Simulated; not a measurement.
**Does relaxation matter for the field gradients of Tl2TeBr6?**

Start: an entry of the Crystallography Open Database (COD), atoms as given.

Space group P4/mnc (No. 128); a = 7.4680, c = 10.6820 Å.

| site | Wyckoff | site symmetry | x | y | z |
| --- | --- | --- | --- | --- | --- |
| Tl | 4d | 2.22 | 0.0000 | 0.5000 | 0.2500 |
| Te | 2a | 4/m.. | 0.0000 | 0.0000 | 0.0000 |
| Br7 | 4e | 4.. | 0.0000 | 0.0000 | 0.2550 |
| Br11 | 8h | m.. | 0.2292 | 0.2883 | 0.0000 |

One atom of each set is listed.

Method: Kohn–Sham DFT, PBE, plane waves and PAW, scalar-relativistic, 420 eV cutoff, Γ-centred 4×4×3 k-points, Fermi–Dirac smearing 0.02 eV.

The largest force at the start is 0.30 eV/Å. Relaxing the ions at fixed cell moves them by 0.204 Å at most (atom 12, Br) and 0.136 Å rms. End positions:

Tl (0.0000, 0.5000, 0.2500)
Te (0.0000, 0.0000, 0.0000)
Br7 (0.0000, 0.0000, 0.2543)
Br11 (0.2052, 0.3013, 0.0000)

| site | moved (Å) | first shell before | first shell after | V_zz before (10²¹ V/m²) | η before |
| --- | --- | --- | --- | --- | --- |
| Tl | 0.000 | 12 Br at 3.54–3.98 Å | 12 Br at 3.42–4.13 Å | 5.41 | 0.02 |
| Te | 0.000 | 6 Br at 2.72–2.75 Å | 6 Br at 2.72 Å | -0.39 | 0.00 |
| Br7 | 0.008 | 1 Te at 2.72 Å | 1 Te at 2.72 Å | 34.5 | 0.00 |
| Br11 | 0.204 | 1 Te at 2.75 Å | 1 Te at 2.72 Å | 35.2 | 0.02 |

Problem. What are V_zz and η after the relaxation?

Solution. 

```csv
site,V_zz after,η after,change of V_zz
Tl,9.38,0.37,+3.97
Te,-0.99,0.00,-0.60
Br7,34.3,0.00,-0.23
Br11,34.4,0.07,-0.75
```

The largest change of V_zz is on Tl, from 5.41 to 9.38. In per cent, |V_zz| changes by +74 on Tl, -2 to -1 on Br (all sites that start above 0.5). Where |V_zz| stays above 0.1, η moves most on Tl, from 0.02 to 0.37.

Spin–orbit coupling is left out, which by the program's warning shifts gradients at and beside Tl by some per cent, and by up to a factor of two.

Cost: of two timed runs behind this (inputs of 18 atoms), the shorter took 44 s of wall time and the longer 2.3 min, on one thread of Intel Xeon Platinum 8488C (Sapphire Rapids). Launch command: `dft run input.yaml --threads 1 --pin off --max-ram 3072MiB --backend cpu --events-out ev --progress --plain --runs-dir out`. The hosts were shared, so the times are rough. The program was a development build.
